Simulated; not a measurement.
Input of a run:

input

```
crystal:
  lattice:
    - [3.8634827889, 0.0, 0.0]
    - [-1.9317413945, 3.3458742423, 0.0]
    - [0.0, 0.0, 6.34144315]
  atoms:
    - { symbol: P, position: [0.6666666667, 0.3333333333, 0.874931] }
    - { symbol: P, position: [0.3333333333, 0.6666666667, 0.374931] }
    - { symbol: Al, position: [0.6666666667, 0.3333333333, 0.500069] }
    - { symbol: Al, position: [0.3333333333, 0.6666666667, 6.9e-05] }
hamiltonian:
  xc: hse06
  pseudopotentials: { kind: paw }
kpoints:
  mp_grid: { grid: [6, 6, 4] }
  band_path:
    path:
      - [[0.0, 0.0, 0.0], [0.5, 0.0, 0.0], [0.3333333333, 0.3333333333, 0.0], [0.0, 0.0, 0.0], [0.0, 0.0, 0.5], [0.5, 0.0, 0.5], [0.3333333333, 0.3333333333, 0.5], [0.0, 0.0, 0.5]]
      - [[0.5, 0.0, 0.5], [0.5, 0.0, 0.0]]
      - [[0.3333333333, 0.3333333333, 0.0], [0.3333333333, 0.3333333333, 0.5]]
    npoints: 4
scf:
  occupations: { method: fermi_dirac, width: 0.05 }
  n_extra_bands: 10
output:
  forces: true
  stress: true
  eigenvalues: true
  fatbands: false
```

**Question.** What does it give for the band gap along the path?

**Answer.** 2.66 eV, indirect (least direct gap 3.23 eV).

**Question.** Estimate the largest force.

**Answer.** 0.005 eV/Å.

**Question.** What does it give for the band gap on the k mesh?

**Answer.** 2.66 eV, indirect (least direct gap 3.23 eV).

Levels at the corners of the path, in eV from the valence-band top:
```tsv
point	band 6	band 7	band 8	band 9	band 10	band 11
Γ	-0.13	0.00	0.00	3.23	4.19	5.15
M	-2.40	-2.18	-0.94	2.66	4.17	4.87
K	-2.83	-2.83	-2.67	2.94	7.09	7.21
Γ	-0.13	0.00	0.00	3.23	4.19	5.15
A	-0.57	-0.57	-0.57	4.11	4.11	5.69
L	-1.80	-1.79	-1.79	3.06	3.06	4.09
H	-3.76	-1.36	-1.36	3.93	3.93	5.58
A	-0.57	-0.57	-0.57	4.11	4.11	5.69
L	-1.80	-1.79	-1.79	3.06	3.06	4.09
M	-2.40	-2.18	-0.94	2.66	4.17	4.87
K	-2.83	-2.83	-2.67	2.94	7.09	7.21
H	-3.76	-1.36	-1.36	3.93	3.93	5.58
```

Caveat: the PAW data sets come from PBE, with cores solved anew for the run's functional, which leaves a small shift of forces and pressure.

Cost: the HSE06 band structure behind this (4 atoms in its input) took 42 s of wall time on one NVIDIA H100 GPU, with 2 threads of AMD EPYC 7R13 (Zen 3). The host was shared with other jobs. The program was a development build.
